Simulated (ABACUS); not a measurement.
A run of ABACUS 3.10.1 is set up as follows.

Contents of INPUT:

```
INPUT_PARAMETERS
suffix              TaSeS
calculation         scf
basis_type          pw
pseudo_dir          ./
symmetry            1
dft_functional      pbe
ecutwfc             87
pseudo_rcut         10
nspin               1
nbands              22
ks_solver           dav
smearing_method     fd
smearing_sigma      0.00367493
scf_thr             1e-08
scf_nmax            100
mixing_type         broyden
mixing_beta         0.7
cal_force           1
cal_stress          1
kpar                4
```

STRU

```
ATOMIC_SPECIES
Ta 180.9479 Ta.upf
Se 78.9710 Se.upf
S 32.0600 S.upf

LATTICE_CONSTANT
1.8897261246

LATTICE_VECTORS
3.4333277683 0.0000000000 0.0000000000
-1.7166638842 2.9733490669 0.0000000000
0.0000000000 0.0000000000 6.3999500000

ATOMIC_POSITIONS
Direct

Ta
0.0
1
0.0000000000 0.0000000000 0.0105970000 1 1 1

Se
0.0
1
0.6666666667 0.3333333333 0.7439080000 1 1 1

S
0.0
1
0.3333333333 0.6666666667 0.2454950000 1 1 1
```

Contents of KPT:

```
K_POINTS
0
Gamma
9 9 4 0 0 0
```

Potentials or basis: PseudoDojo NC SR 0.4.1 PBE standard, plane waves.

The run is started by

```sh
$ OMP_NUM_THREADS=1 mpirun -np 4 abacus > log
```

What does it give for the largest force?

0.173 eV/Å.

Predict the pressure.

-0.3 GPa.

Predict the band gap on the k mesh.

none (metal or under the smearing width).

Stress tensor (GPa, compression positive):
```
-0.26  0.00  0.00
 0.00 -0.26  0.00
 0.00  0.00 -0.52
```

Caveat: this functional lacks dispersion, which binds the layers, so the pressure and a relaxed spacing across them are unreliable. The run has no spin-orbit coupling, so splittings on Ta are missing.

Timing: the PBE single point behind this (3 atoms in its input) took 25 s of wall time on 4 MPI ranks of Intel Xeon Platinum 8375C (Ice Lake). The host was shared with other jobs, which can slow a run.
